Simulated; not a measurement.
NbRu, 2 atoms in the cell. Symmetry: Pm-3m, No. 221, cubic system. Conventional cell: a = 3.184 Å, b = 3.184 Å, c = 3.184 Å, α = 90.00°, β = 90.00°, γ = 90.00°. Ru (site symmetry m-3m) is surrounded by 8 Nb at 2.76 Å. Nb (site symmetry m-3m) is surrounded by 8 Ru at 2.76 Å. 

| Item | Value |
| --- | --- |
| Program | unnamed code |
| Task | elastic constants |
| Functional | LDA |
| Potentials or basis | built-in PAW |
| Cutoff | 420 eV (not typed: the program's choice for these potentials) |
| k mesh | 6 × 6 × 6 |
| Occupations | fermi-dirac, width 0.05 eV |
| Spin | no spin polarisation |
| Atoms under strain | clamped |

Potentials or basis: built-in PAW.

Run with:

```sh
$ dft run input.yaml --threads 2 --pin off --max-ram 5632MiB --backend cpu --events-out ev --progress --plain --runs-dir out
```

Hardware: 2 threads of Arm Neoverse V1, on a shared host.

**Question.** How long does it take, and how much memory?

**Answer.** Run time: 4.2 s on 2 threads of Arm Neoverse V1, on a shared host, peak memory 0.33 GiB. Counts: scf iterations 37, plane waves 619, k points 20, bands 19.
